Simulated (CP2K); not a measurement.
Input of a CP2K 2026.2 run:

crn_scf.inp

```
&GLOBAL
  PROJECT crn_scf
  RUN_TYPE ENERGY_FORCE
  PRINT_LEVEL LOW
&END GLOBAL
&FORCE_EVAL
  METHOD QS
  STRESS_TENSOR ANALYTICAL
  &DFT
    BASIS_SET_FILE_NAME BASIS_MOLOPT_UCL
    BASIS_SET_FILE_NAME BASIS_MOLOPT_UZH
    POTENTIAL_FILE_NAME GTH_POTENTIALS
    UKS T
    MULTIPLICITY 4
    &MGRID
      CUTOFF 500
      REL_CUTOFF 60
      NGRIDS 4
    &END MGRID
    &QS
      METHOD GPW
      EPS_DEFAULT 1.0E-10
    &END QS
    &KPOINTS
      SCHEME MONKHORST-PACK 10 10 10
      GAMMA_CENTERED T
      SYMMETRY T
      SYMMETRY_BACKEND SPGLIB
    &END KPOINTS
    &SCF
      SCF_GUESS ATOMIC
      EPS_SCF 1.0E-6
      MAX_SCF 150
      ADDED_MOS 13 16
      CHOLESKY OFF
      EPS_EIGVAL 1.0E-7
      &DIAGONALIZATION ON
        ALGORITHM STANDARD
      &END DIAGONALIZATION
      &MIXING ON
        METHOD PULAY_MIXING
        ALPHA 0.4
        BETA 1.5
        NBUFFER 6
      &END MIXING
      &SMEAR ON
        METHOD FERMI_DIRAC
        ELECTRONIC_TEMPERATURE 580.23
      &END SMEAR
    &END SCF
    &XC
      &XC_FUNCTIONAL
        &PBE
          PARAMETRIZATION PBESOL
        &END PBE
      &END XC_FUNCTIONAL
    &END XC
    &PRINT
      &KPOINTS ON
      &END KPOINTS
      &MULLIKEN ON
      &END MULLIKEN
      &MO ON
        ENERGIES T
        OCCUPATION_NUMBERS T
        &EACH
          QS_SCF 0
        &END EACH
        ADD_LAST NUMERIC
      &END MO
      &LOWDIN ON
      &END LOWDIN
      &HIRSHFELD ON
        SHAPE_FUNCTION DENSITY
      &END HIRSHFELD
    &END PRINT
  &END DFT
  &SUBSYS
    &CELL
      ABC 3.1110693300 3.1110693300 3.1110693300
      ALPHA_BETA_GAMMA 59.9999999997 60.0000000003 59.9999999999
      PERIODIC XYZ
    &END CELL
    &COORD
      SCALED
      Cr  0.7582420000 0.7671730000 0.7389270000
      N   0.0059360000 -0.0099320000 0.0078680000
    &END COORD
    &KIND Cr
      BASIS_SET TZVP-MOLOPT-SR-GTH-q14
      POTENTIAL GTH-PBE-q14
      MAGNETIZATION 3.0
    &END KIND
    &KIND N
      BASIS_SET TZVP-MOLOPT-PBE-GTH-q5
      POTENTIAL GTH-PBE-q5
      POTENTIAL_FILE_NAME POTENTIAL_UZH
    &END KIND
    &PRINT
      &ATOMIC_COORDINATES ON
      &END ATOMIC_COORDINATES
      &CELL ON
      &END CELL
    &END PRINT
  &END SUBSYS
  &PRINT
    &FORCES ON
    &END FORCES
    &STRESS_TENSOR ON
    &END STRESS_TENSOR
  &END PRINT
&END FORCE_EVAL
```

Potentials or basis: GTH_POTENTIALS Cr GTH-PBE-q14; POTENTIAL_UZH N GTH-PBE-q5; TZVP-MOLOPT-SR-GTH, TZVP-MOLOPT-PBE-GTH basis.

Command:

```console
$ OMP_NUM_THREADS=1 cp2k.psmp -i crn_scf.inp -o crn_scf.out
```

Task: Predict the pressure.

Result: -6.9 GPa.

Task: What does it give for the largest force?

Result: 0.906 eV/Å.

Task: Estimate the Mulliken charges.

Result: Cr +0.63; N -0.63 e.

Forces on the atoms (eV/Å):
```
Cr  -0.252 -0.611  0.611
N    0.250  0.616 -0.615
```

Caveat: the potentials were made for another functional, which shifts forces and pressure; the basis of atomic orbitals isn't converged, which shifts pressures, moduli and gaps; a cell with one magnetic atom can't hold antiferromagnetic order, which such compounds often take.

The PBEsol single point behind this (2 atoms in its input) took 3.7 min of wall time on one thread of Arm Neoverse V2. The host was shared with other jobs.
